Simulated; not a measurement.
**YHg: a single-point run**

Aim: a sound single-point run of YHg. The structure is shown as the input types it.

Computed with an electronic-structure code (Kohn-Sham DFT, with the functional, basis and potentials that each input names, unless a step's input says otherwise).

1 further run of the same task is left out (it didn't finish).

### Step 1. Starting point

The structure is cubic, space group Pm-3m (No. 221). Conventional cell: a = 3.666 Å, b = 3.666 Å, c = 3.666 Å, α = 90.00°, β = 90.00°, γ = 90.00°. Around Y (site symmetry m-3m) lie 8 Hg at 3.17 Å. Around Hg (site symmetry m-3m) lie 8 Y at 3.17 Å.

As a file:

```
CELL_PARAMETERS angstrom
3.66597 0.00000 0.00000
0.00000 3.66597 0.00000
0.00000 0.00000 3.66597
ATOMIC_POSITIONS crystal
Y 0.50000 0.50000 0.50000
Hg 0.00000 0.00000 0.00000
```

### Step 2. Input and run

Input file input.yaml:

```yaml
crystal:
  lattice:
    - [3.66596749795, 0.0, 0.0]
    - [0.0, 3.66596749795, 0.0]
    - [0.0, 0.0, 3.66596749795]
  atoms:
    - { symbol: "Y", position: [0.5, 0.5, 0.5] }
    - { symbol: Hg, position: [0.0, 0.0, 0.0] }
kpoints:
  mp_grid: { grid: [10, 10, 10] }
scf:
  occupations: { method: fermi_dirac, width: 0.08 }
  max_iter: 60
hamiltonian:
  xc: pbesol
  pseudopotentials: { kind: paw }
  hubbard: { sites: [{ species: "Y", l: d, u_eff: -5.0 }] }
output:
  forces: true
  stress: true
  eigenvalues: true
  eigenstates:
    nscf_kmesh: { grid: [16, 16, 16] }
    de_dk: true
    e_range: [-14, 14]
  optics:
    e_range: [0, 20]
    de: 0.2
    sigma: 0.25
    bands: { spectra_wanted_up_to: 20 }
    nscf_kmesh: { grid: [16, 16, 16] }
    drude_damping: 0.1
checkpoint:
  write: ck
  write_wavefunctions: false
```

Started as:

```sh
$ dft run input.yaml --threads 1 --pin off --max-ram 3072MiB --backend cpu --events-out ev --progress --plain --runs-dir out
```

Q: Will this input give a usable result? If not, why, and what should change?

The program finished normally, with warnings (optics on partly filled bands). Convergence says nothing about whether the input makes sense.

In the input, hamiltonian.hubbard.sites is [{species: Y, l: d, u_eff: -5.0}]. A U of this value distorts the shell's occupations and the levels near the Fermi energy.

The test: delete hamiltonian.hubbard.sites.

Timing: of two timed runs behind this (inputs of 2 atoms), the shorter took 41 s of wall time and the longer 56 s, on one thread of Intel Xeon 6975P-C (Granite Rapids). Of these: PBEsol band structure, 41 s. The hosts were shared with other jobs. The program was a development build.
